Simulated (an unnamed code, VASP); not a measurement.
**C (Diamond) in two plane-wave programs**

Wanted: the spread between two codes on one cell, functional and k mesh. The cell is taken from a series of runs on this material, whose earlier steps may have relaxed, scaled, displaced or heated it; both programs get it as it stands.

Main program and level: unnamed code; plane waves, with VASP 6.6.1 beside it; PBEsol.

## Step 1: The structure

Symmetry: Fd-3m, No. 227, cubic system. The conventional cell has a = 3.567 Å, b = 3.567 Å, c = 3.567 Å, α = 90.00°, β = 90.00°, γ = 90.00°. Nearest to C lie 4 C at 1.54 Å.

Coordinates:

```
C
1.0
     0.00000    1.78337    1.78337
     1.78337    0.00000    1.78337
     1.78337    1.78337    0.00000
C
2
Direct
  0.75000 0.75000 0.75000
  0.50000 0.50000 0.50000
```

## Step 2: VASP: single point, PBEsol

A single point takes one fixed geometry, so differences don't come from the geometry; what else differs is listed under the comparison.

Lines of VASP's logs that name or quote its potential files are left out.

INCAR reads:

```
SYSTEM = C
PREC = Accurate
ENCUT = 520
EDIFF = 1E-06
NELM = 120
ISMEAR = 0
SIGMA = 0.01
LREAL = .FALSE.
ALGO = Normal
GGA = PS
NBANDS = 10
LORBIT = 11
LWAVE = .FALSE.
LCHARG = .FALSE.
ISIF = 2
LASPH = .TRUE.
GGA_COMPAT = .FALSE.
EFERMI = MIDGAP
```

POSCAR reads:

```
C
1.0
    0.0000000000      1.7833700000      1.7833700000
    1.7833700000      0.0000000000      1.7833700000
    1.7833700000      1.7833700000      0.0000000000
C
2
Direct
    0.7500000000      0.7500000000      0.7500000000
    0.5000000000      0.5000000000      0.5000000000
```

KPOINTS reads:

```
Automatic mesh
0
Gamma
11 11 11
0 0 0
```

PAW data sets: C (PBE family, release 64).

On the command line:

```bash
$ mpirun -np 1 vasp_std
```

Numbers of over 12 decimals in the logs are rounded to 6 here.

Output:

```text
[banner, memory and clock lines left out]
running    1 mpi-ranks, on    1 nodes
 distrk:  each k-point on    1 cores,    1 groups
 distr:  one band on    1 cores,    1 groups

 POSCAR found type information on POSCAR C
 POSCAR found :  1 types and       2 ions
|                                                                             |
|               ----> ADVICE to this user running VASP <----                  |
|                                                                             |
|     You enforced a specific xc type in the INCAR file but a different       |
|     [... a line on the potential file left out ...]
|     I HOPE YOU KNOW WHAT YOU ARE DOING!                                     |
|                                                                             |

 LDA part: xc-table for (Slater+PW92), standard interpolation
 POSCAR, INCAR and KPOINTS ok, starting setup
 FFT: planning ... GRIDC
 FFT: planning ... GRID_SOFT
 FFT: planning ... GRID
 WAVECAR not read
 entering main loop
       N       E                     dE             d eps       ncg     rms          rms(c)
DAV:   1    -0.295647924509E+00   -0.29565E+00   -0.49515E+03  1190   0.774E+02
DAV:   2    -0.195840318712E+02   -0.19288E+02   -0.18686E+02  1558   0.130E+02
DAV:   3    -0.199110589783E+02   -0.32703E+00   -0.32638E+00  1364   0.136E+01
DAV:   4    -0.199116769736E+02   -0.61800E-03   -0.61797E-03  1198   0.662E-01
DAV:   5    -0.199116777407E+02   -0.76709E-06   -0.76705E-06  1292   0.227E-02    0.559E+00
DAV:   6    -0.194198297387E+02    0.49185E+00   -0.27016E-01  1166   0.382E+00    0.330E+00
DAV:   7    -0.192483133559E+02    0.17152E+00   -0.32106E-01  1216   0.421E+00    0.689E-01
DAV:   8    -0.192488051315E+02   -0.49178E-03   -0.66599E-03  1166   0.693E-01    0.285E-02
DAV:   9    -0.192488210550E+02   -0.15923E-04   -0.15957E-05  1382   0.382E-02    0.205E-02
DAV:  10    -0.192488287894E+02   -0.77344E-05   -0.34170E-06  1180   0.177E-02    0.423E-03
DAV:  11    -0.192488286446E+02    0.14476E-06   -0.66736E-08   640   0.249E-03
   1 F= -.19248829E+02 E0= -.19248829E+02  d E =0.000000E+00
```

Hardware: 1 MPI rank of Intel Xeon at 2.80GHz (Skylake/Cascade Lake), shared host.

From OUTCAR (step 2):

```text
ion  position               nearest neighbor table
   1  0.750  0.750  0.750-   2 1.54   2 1.54   2 1.54   2 1.54
   2  0.500  0.500  0.500-   1 1.54   1 1.54   1 1.54   1 1.54

  LATTYP: Found a face centered cubic cell.
 ALAT       =     3.5667400000

 Subroutine GETGRP returns: Found 48 space group operations
 (whereof 24 operations were pure point group operations)

The static configuration has the point symmetry T_d .
 The point group associated with its full space group is O_h .

 Found     56 irreducible k-points:

   k-points           NKPTS =     56   k-points in BZ     NKDIM =     56   number of bands    NBANDS=     10

   dimension x,y,z NGX =    20 NGY =   20 NGZ =   20
   dimension x,y,z NGXF=    40 NGYF=   40 NGZF=   40

   ENCUT  =  520.0 eV  38.22 Ry    6.18 a.u.   4.69  4.69  4.69*2*pi/ulx,y,z

   NELECT =       8.0000    total number of electrons

 k-points in reciprocal lattice and weights: Automatic mesh
   0.00000000  0.00000000  0.00000000       0.001
   0.09090909  0.00000000  0.00000000       0.006
   0.18181818  0.00000000  0.00000000       0.006
   0.27272727  0.00000000  0.00000000       0.006
   0.36363636  0.00000000  0.00000000       0.006
   0.45454545  0.00000000  0.00000000       0.006
   0.09090909  0.09090909  0.00000000       0.005
   0.18181818  0.09090909  0.00000000       0.018
   0.27272727  0.09090909  0.00000000       0.018
[...]
-0.36363636  0.45454545  0.18181818       0.018
  -0.27272727  0.45454545  0.18181818       0.018

 average (electrostatic) potential at core
       1 -45.4810       2 -45.4810

 E-fermi :  11.7112

 k-point     1 :       0.0000    0.0000    0.0000
  band No.  band energies     occupation
      1     -11.8125      2.00000
      2       9.7096      2.00000
      3       9.7096      2.00000
      4       9.7096      2.00000
      5      15.2487      0.00000
      6      15.2487      0.00000
      7      15.2487      0.00000
      8      23.0783      0.00000
      9      28.6666      0.00000
    ...

 k-point     2 :       0.0909    0.0000    0.0000
  band No.  band energies     occupation
      1     -11.5830      2.00000
      2       8.2743      2.00000
      3       9.3287      2.00000
      4       9.3287      2.00000
      5      15.7472      0.00000
      6      15.7472      0.00000
      7      16.0725      0.00000
      8      23.2624      0.00000
      9      29.0493      0.00000
    ...

 k-point     3 :       0.1818    0.0000    0.0000
  band No.  band energies     occupation
      1     -10.8979      2.00000
      2       5.4227      2.00000
      3       8.5413      2.00000
      4       8.5413      2.00000
      5      16.7706      0.00000
      6      16.7706      0.00000
      7      17.2302      0.00000
      8      23.7792      0.00000
      9      29.7887      0.00000
    ...

  Total       -0.2659723     -0.2659723     -0.2659723      0.0000000      0.0000000     -0.0000000
  in kB      -37.5657967    -37.5657967    -37.5657967      0.0000000      0.0000000     -0.0000000
  external PRESSURE =     -37.5657967 kB  Pullay stress =       0.0000000 kB

  energy-cutoff  :      520.00
  volume of cell :       11.34
      direct lattice vectors                 reciprocal lattice vectors
     0.000000000  1.783370000  1.783370000    -0.280368067  0.280368067  0.280368067
     1.783370000  0.000000000  1.783370000     0.280368067 -0.280368067  0.280368067
     1.783370000  1.783370000  0.000000000     0.280368067  0.280368067 -0.280368067

 POSITION                                       TOTAL-FORCE (eV/Angst)
 -----------------------------------------------------------------------------------
      2.67505      2.67505      2.67505         0.000000      0.000000      0.000000
      1.78337      1.78337      1.78337        -0.000000     -0.000000     -0.000000
 -----------------------------------------------------------------------------------
    total drift:                                0.000000     -0.000000      0.000000

  FREE ENERGIE OF THE ION-ELECTRON SYSTEM (eV)
  ---------------------------------------------------
  free  energy   TOTEN  =       -19.2488286446 eV

  energy  without entropy=      -19.2488286446  energy(sigma->0) =      -19.24882864

 total charge
# of ion       s       p       d       tot
------------------------------------------
    1        0.824   1.742   0.000   2.566
    2        0.824   1.742   0.000   2.566
--------------------------------------------------
tot          1.648   3.485   0.000   5.132

[... 3 further parts left out ...]
```

The run ends at a pressure of -3.76 GPa.

## Step 3: unnamed code: single point, PBEsol

The unnamed code runs on its default PAW (the set named soft_2) files.

The same cell, functional and mesh now go to the unnamed code, which takes its cutoff from its data sets.

input.yaml reads:

```yaml
crystal:
  lattice:
    - [0.0, 1.78337, 1.78337]
    - [1.78337, 0.0, 1.78337]
    - [1.78337, 1.78337, 0.0]
  atoms:
    - { symbol: C, position: [0.75, 0.75, 0.75] }
    - { symbol: C, position: [0.5, 0.5, 0.5] }
kpoints:
  mp_grid: { grid: [11, 11, 11] }
scf:
  occupations: { method: fixed }
hamiltonian:
  xc: pbesol
  pseudopotentials: { kind: paw }
output:
  optics:
    e_range: [0, 20]
    de: 0.05
    sigma: 0.1
    nscf_kmesh: { grid: [14, 14, 14] }
    bands: { spectra_wanted_up_to: 20 }
```

On the command line:

```bash
$ dft run input.yaml --threads 4 --pin off --max-ram 8192MiB --backend cpu --events-out ev --progress --plain --runs-dir out
```

Output:

```text
Engine: dft, aarch64-unknown-linux-gnu
Pseudopotentials: kind: paw
Pseudopotential: C, paw, valence charge 4, recommended cutoff 420 eV (normal), C.paw
Functional definition: PBEsol
  exchange = pbesol_x
  correlation = pbesol_c
Crystal: 2 atoms, lattice volume = 11.344 Å³
Basis set: ecut = 420 eV, 229 PW (Γ)
Bands: 8, of which v1, the nominal top of the filled ones, is band 4 counted from 1 (3 counted from 0)
Symmetry: 48 space group operations
Space group: Fd-3m (ITA 227), of the structure as read, at distance tolerance 2.2e-5 Å
k-points: 56 of 1331
Non-local potential: C, projectors of the file, l = 0: 2, l = 1: 2, l = 2: 1
PAW form: soft (Blöchl's): semilocal exchange-correlation on the pseudo side does not see the compensation charge
PAW frozen core: C, regenerated for the run's functional, and the local potential with it (the file was generated under x = pbe(κ = 0.804, μ = 0.219515), c = pbe(β = 0.066725))
PAW one-centre angular grid: C, 110 points (default); XC on 64 Gauss nodes
Initial density: superposition of atomic densities (neutral atoms: chi_scale 0, normalization atom), corrected by the library's trained network
Initial wavefunctions: pseudopotential atomic-orbital guess
Functional: x = pbesol(κ = 0.804, μ = 0.123457), c = pbesol(β = 0.046)
SCF iter   1: F=—  HF=-493.334803 eV  |F-HF|=—  |Δ(HF+E_count)|=         —  Δρ=5.28e-3  dr2=2.60e-3  ethr=1.77e-3  ⟨swp⟩=3.9  Hψ=2641  notcnv=0  defer=88
preconditioner: auto → none  [insulator: Δε(μ)=3.984 eV  Ē_g=19.580 eV  n_scr=0 (ndim 8)  ℏωp=31.2 eV  f_vac=0.000  ε∞_Penn≈3.5]
SCF iter   2: F=—  HF=-493.334068 eV  |F-HF|=—  |Δ(HF+E_count)|=   7.35e-4  Δρ=1.92e-3  dr2=3.23e-4  ethr=3.26e-5  ⟨swp⟩=2.0  Hψ=1011  notcnv=0  defer=107
SCF iter   3: F=—  HF=-493.334021 eV  |F-HF|=—  |Δ(HF+E_count)|=   4.68e-5  Δρ=2.42e-4  dr2=2.37e-6  ethr=4.04e-6  ⟨swp⟩=3.0  Hψ=787  notcnv=0  defer=109
SCF iter   4: F=—  HF=-493.334025 eV  |F-HF|=—  |Δ(HF+E_count)|=   3.41e-6  Δρ=2.26e-5  dr2=3.69e-8  ethr=2.96e-8  ⟨swp⟩=2.0  Hψ=651  notcnv=0
SCF iter   5: F=—  HF=-493.334024 eV  |F-HF|=—  |Δ(HF+E_count)|=   2.57e-7  Δρ=1.87e-6  dr2=1.12e-10  ethr=4.61e-10  ⟨swp⟩=2.4  Hψ=688  notcnv=0
SCF iter   6: F=-493.334024 eV  HF=-493.334024 eV  |F-HF|=2.27e-13  |Δ(HF+E_count)|=  8.26e-11  Δρ=3.97e-8  dr2=4.29e-14  ethr=1.00e-12  ⟨swp⟩=3.2  Hψ=1164  notcnv=0
SCF 1 converged in 6 iterations: F = -493.334024 eV  dr2 = 4.29e-14
  greatest PAW one-centre occupation: 0.641 electrons in one spin orbital (limit 2), on the C atom at site 1 (counted from 0), in its partial waves of l = 0
NSCF: frozen V_eff on 104 k-points
NSCF: frozen V_eff on 1 k-points
[...]
output.optics: what the bands over the 13 summed would add to eps1, eps2 and the energy-loss function is held between a lower and an upper bound (4 Lanczos steps). eps1, eps2 and their loss function (loss_summed_bands) are given on every row as the summed bands alone make them. Along an axis, on a row where the two bounds hold the loss function to about 1 % of the greater of itself and 0.5 % of |1/eps|, its cell (loss_completed) is given, with the completed eps1 and eps2 that it is formed of (a cell that is left empty reads nan in the table and null in the record). The two bounds hold it so along every axis on all 401 rows up to 20.000 eV. [rest of the remark cut]
SCF converged after 6 iterations
Free energy (F): -493.334024 eV
Harris-Foulkes:  -493.334024 eV  (|F-HF|=2.27e-13)
Internal energy: -493.334024 eV  (E = F + TS)
E sigma→0 (E₀):  -493.334024 eV
Fermi energy:    13.290107 eV
--- Per-component energies (eV) ---
  E_band       = 34.280082
  E_kinetic    = 183.916210
  E_local      = -121.633021  (includes V_loc(G=0)·N_el)
  E_nonlocal   = 53.371306
  E_hartree    = 26.306275
  E_xc         = -96.718847
  E_vxc        = -120.434078  (∫ρ·V_xc dr)
  E_paw        = -190.656802  (= ΣΔE_a)
  E_vpaw       = -13.552904  (= ΣTr[D̂ρ^β])
  E_aug_tail   = 0.000019  (compensation charges beyond the density's cutoff)
  E_ewald      = -347.961363
  E_core_change = 0.042201  (= ΣΔE_core)
  E_smearing   = -0.000000  (= −TS)
  E_closure    = -0.000000  (closes the sum)
  Σ components = -493.334024   (vs F -493.334024, Δ=0.00e0)
--- Band table (eV; the first three rows and the last of 56) ---
  k-point 0: bands = ["-8.2317", "13.2901", "13.2901", "13.2901", "18.8301", "18.8301", "18.8301", "26.6025"]
  k-point 1: bands = ["-8.0023", "11.8537", "12.9090", "12.9090", "19.3285", "19.3285", "19.6529", "26.7883"]
  k-point 2: bands = ["-7.3175", "9.0024", "12.1191", "12.1191", "20.3500", "20.3500", "20.8042", "27.3117"]
  k-point 55: bands = ["0.6431", "1.8082", "4.2829", "5.8908", "22.2892", "24.4463", "25.8673", "26.2273"]
```

Wall time 2 s (4 threads of Arm Neoverse V2, shared host); peak memory 0.47 GiB.

## Step 4: Differences

Known differences besides the potentials themselves: fixed occupations in the unnamed code, narrow Gaussian smearing in VASP; the cutoff is 420 eV in the unnamed code and 520 eV in VASP; the unnamed code makes its cores anew for this functional, VASP keeps those of its PBE data sets. Total energies have different zeros and are not compared.

Both answers:

```
              quantity  unnamed  VASP  difference
gap on the k mesh (eV)   4.009  4.003      +0.005
```

A gap on the mesh is an upper bound, since the band edges may lie between its points.

## Step 5: Summary of results

| Property | Result |
| --- | --- |
| difference in gap on the k mesh (single point, PBEsol) | 0.0054 eV |

**Reading.** The difference in gap on the k mesh is 0.0054 eV (single point, PBEsol), within the 0.08 eV picked in this series as the mark of a large difference. Such differences can come from data sets, numerical settings and the points named under the comparisons, not from the functional's error against experiment.

[Lines on the potential files, build, host, timing and source positions are cut from VASP's logs without a mark.]

[Logs are printed without paths, hosts, clocks, repeated set-up lines and the standing remarks that a program may print on its own settings, such as how far it seeks lower states.]

[Hosts, paths, dates, database ids (printed as entryN), source tags and the programs' standing remarks are cut or masked in the printed files.]

[VASP runs that did not converge can be left out without a line of their own.]
